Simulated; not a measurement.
Method: DFT PBE, scalar-relativistic, plane waves, PAW, and for the lanthanide a 4f-in-core norm-conserving potential. All cells share a 660 eV cutoff and Γ-centred k meshes spaced about 0.3 Å⁻¹ or finer (0.25 for metals, 2π included). No spin polarisation. Cell and atoms relax within the symmetry of the start, first on a coarse mesh.

One candidate of a structure search for NdAs was a random cell (Cmmm), with a guessed size:

Space group Cmmm (No. 65). a = 4.812 Å, b = 7.159 Å, c = 3.700 Å, α = 90.00°, β = 90.00°, γ = 90.00°
| atom | site | symmetry | x | y | z |
| --- | --- | --- | --- | --- | --- |
| Nd | 2d | mmm | 0.0000 | 0.0000 | 0.5000 |
| As | 2b | mmm | 0.5000 | 0.0000 | 0.0000 |

Q: What does it relax into?

A: It goes from Cmmm at 31.9 Å³/atom to Cmmm at 25.7 Å³/atom. Conventional cell: a = 4.583 Å, b = 5.798 Å, c = 3.868 Å. Around Nd lie 4 As at 3.00 Å, 4 As at 3.48 Å and 6 Nd at 3.70–3.87 Å; As is surrounded by 4 Nd at 3.00 Å, 4 Nd at 3.48 Å and 6 As at 3.70–3.87 Å.

```
Nd As
1.0
     2.29142   -2.89886    0.00000
     2.29142    2.89886    0.00000
     0.00000    0.00000    3.86797
Nd As
1 1
Direct
  0.00000 0.00000 0.50000
  0.50000 0.50000 0.00000
```

Q: How far does this end lie above the lowest NdAs cell of the search, and what is that cell?

A: It lies 0.39 eV/atom above the lowest cell, into which a cell as deposited in COD also relaxes. That cell is of the rock salt type. Space group Fm-3m (No. 225), cubic, a = 6.028 Å. Around Nd lie 6 As at 3.01 Å; around As lie 6 Nd at 3.01 Å. Counting As atoms around Nd (those within 1.25 times the shortest such distance or 1.15 times the sum of covalent radii, 1.27 where that leaves under three; a plus sign parts nearer from farther groups), the guess's end has Nd 4+4 and the lowest cell has Nd 6. The lowest cell has 27.4 Å³/atom and no gap on its mesh; the guess's end has none either.

The guess's end is held by its symmetry and can be a saddle point. Forms with larger cells weren't tried and may lie lower. Some types were kept out of the candidates beforehand, so the set may lack a known form.

The lanthanide is trivalent by construction, without f bands, f moments or other valences.

Timing: 5 of the runs behind this (PBE cell relaxation; inputs of 2 atoms) took 22 s to 2.4 min of wall time each (median 39 s), on one thread of Arm Neoverse V2. Launch command: `dft run input.yaml --threads 1 --pin off --max-ram 2816MiB --backend cpu --events-out ev --progress --plain --runs-dir out`. The hosts were shared, so the times are rough. The program was a development build.
